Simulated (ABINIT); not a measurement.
Wanted: the native input for an ABINIT 10.8.3 (patched build) run.

```
Task                        : relaxation of cell and atoms
Functional                  : PBE
Dispersion                  : D3
Potentials or basis         : JTH PAW PBE v2.0
Cutoff                      : 626 eV
k mesh                      : 5 × 5 × 4
Occupations                 : fermi-dirac, width 0.05 eV
Spin                        : no spin polarisation
Cell freedom (optcell)      : 2
Cutoff smearing ecutsm (Ha) : 0.5
Optimiser (ionmov)          : 2
Force stop (Ha/bohr)        : 0.0002
Fine-grid cutoff            : 1224.51 eV
```

Crystal: PbO (Litharge).

```
Pb O
1.0
     3.99000    0.00000    0.00000
     0.00000    3.99000    0.00000
     0.00000    0.00000    5.01000
Pb O
2 2
Direct
  0.50000 0.00000 0.76000
  0.00000 0.50000 0.24000
  0.50000 0.50000 0.00000
  0.00000 0.00000 0.00000
```

One way to write it, as run:

run.abi

```
pp_dirpath "./"
pseudos "Pb.GGA_PBE-JTH.xml, O.GGA_PBE-JTH.xml"

acell 7.5400072373 7.5400072373 9.4675278844
rprim
     1.0000000000     0.0000000000     0.0000000000
     0.0000000000     1.0000000000     0.0000000000
     0.0000000000     0.0000000000     1.0000000000
ntypat 2
znucl 82 8
natom 4
typat 1 1 2 2
xred
     0.5000000000     0.0000000000     0.7600000000
     0.0000000000     0.5000000000     0.2400000000
     0.5000000000     0.5000000000     0.0000000000
     0.0000000000     0.0000000000     0.0000000000
chkprim 0
chksymtnons 0
tolsym 1.0e-6

ecut 23.0
pawecutdg 45.0
pawxcdev 0

kptopt 1
ngkpt 5 5 4
nshiftk 1
shiftk 0.0 0.0 0.0

ixc 11
vdw_xc 6

nband 24
occopt 3
tsmear 0.05 eV

nstep 100
tolvrs 1.0e-9

iomode 3
prtwf 0
prtden 0
prteig 0
prtebands 0
enunit 2
prtvol 2

ionmov 2
ntime 60
tolmxf 0.0002
optcell 2
dilatmx 1.08
ecutsm 0.5
```

Potentials or basis: JTH PAW PBE v2.0.

The run is started by

```bash
$ abinit run.abi > log 2>&1
```

It gave:

```
Relaxed volume                                        : 20.97 Å³/atom
Relaxed cell                                          : a = 4.044 Å, b = 4.044 Å, c = 5.130 Å, α = 90.00°, β = 90.00°, γ = 90.00°
Space group after relaxing (to 0.05 Å)                : P4/nmm (No. 129)
Energy gained by relaxing                             : 4.5 meV/atom
Ionic steps                                           : 14
Pressure after relaxing                               : 0.0 GPa
Band gap on the k mesh                                : 1.85 eV, indirect (least direct gap 2.23 eV)
Valence electrons inside the program's atomic spheres : Pb 11.34; O 4.50
```

Caveat: spin-orbit coupling is left out, which as a rule narrows the gap of such compounds by several tenths of an eV; an odd mesh through Γ misses points on the zone boundary, where band edges often lie.

It took 14 min on 1 thread of Arm Neoverse V1, with other jobs on the host, peak memory 0.17 GiB.
